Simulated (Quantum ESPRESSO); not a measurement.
## KBr: changing the share of exact exchange

```xyz
2
Lattice="0.0000 3.3000 3.3000 3.3000 0.0000 3.3000 3.3000 3.3000 0.0000" Properties=species:S:1:pos:R:3 pbc="T T T"
Br    3.3000    3.3000    3.3000
K     0.0000    0.0000    0.0000
```

Kept alike: task single point; functional PBE0; k mesh 2 × 2 × 2; occupations fixed; no spin polarisation. Program: Quantum ESPRESSO, SG15 PBE 1.2, cutoff 952 eV. The mesh is that of the run's cell of 2 atoms. No spin-orbit coupling.

| share of exact exchange, α | band gap (eV) |
| --- | --- |
| 0.05 | 4.758 |
| 0.1 | 5.135 |
| 0.15 | 5.514 |
| 0.25 | 6.276 |
| 0.35 | 7.043 |
| 0.5 | 8.198 |

The k mesh is coarse, so the values aren't converged. Spin-orbit coupling, left out here, moves the band edges of heavy atoms and can close or invert small gaps. A gap read on the mesh alone can miss an edge between its points. All rows use potentials made for PBE. The mesh is thin for exact exchange.

The band gap rises from 4.758 to 8.198 eV between 0.05 and 0.5. Exact exchange pulls filled levels down against empty ones, so the gap grows nearly in line with its share. The mean slope is +7.64 eV per unit of share.

Run times: 6 timed runs behind this (PBE0 single point; inputs of 2 atoms) took 13 to 15 s of wall time each (median 13 s), on 2 MPI ranks of Arm Neoverse V2. Launch command of the longest: `OMP_NUM_THREADS=1 mpirun -n 2 pw.x -in pw.in > pw.out`. The hosts were shared with other jobs. The version of Quantum ESPRESSO was 7.5.
